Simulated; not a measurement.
The system is FeCu.

```xyz
2
Lattice="1.4383 -1.9879 0.0000 1.4383 1.9879 0.0000 0.0000 0.0000 4.1381" Properties=species:S:1:pos:R:3 pbc="T T T"
Cu    1.4383    0.0000    2.0691
Fe    0.0000    0.0000    0.0000
```

The cell comes from a database or a generator and needn't be the stable form of this composition.

Base run:

- Program: an electronic-structure code
- Functional: PBEsol
- Potentials or basis: built-in PAW
- Cutoff: 420 eV (not typed: the program's choice for these potentials)
- k mesh: 8 × 8 × 5
- Occupations: fermi-dirac, width 0.05 eV
- Spin: collinear spin, ferromagnetic start
- Starting moments: [0.6, 3.0] μB

Its results: band gap on the k mesh none (metal or under the smearing width); pressure -7.1 GPa; net moment 2.60 μB per cell; site moments Cu +0.09; Fe +2.54 μB.

**Question.** The run is repeated on the same cell with these changes: functional from PBEsol to RPBE. What comes out?

**Answer.** Band gap on the k mesh none (metal or under the smearing width); pressure 6.7 GPa; net moment 2.61 μB per cell; site moments Cu +0.08; Fe +2.57 μB.

RPBE binds less tightly than PBEsol, so the same cell stands under more pressure.

Caveats: the PAW data sets come from PBE, with cores solved anew for the run's functional, which leaves a small shift of forces and pressure.

Wall time of the runs with 2 atoms in the input: RPBE band structure, 5.8 s; PBEsol band structure, 6 s. They ran on 2 threads of Arm Neoverse V2. Launch command: `dft run input.yaml --threads 2 --pin off --max-ram 5632MiB --backend cpu --events-out ev --progress --plain --runs-dir out`. Each time covers all that its run computed. The hosts were shared, and the program was a development build.
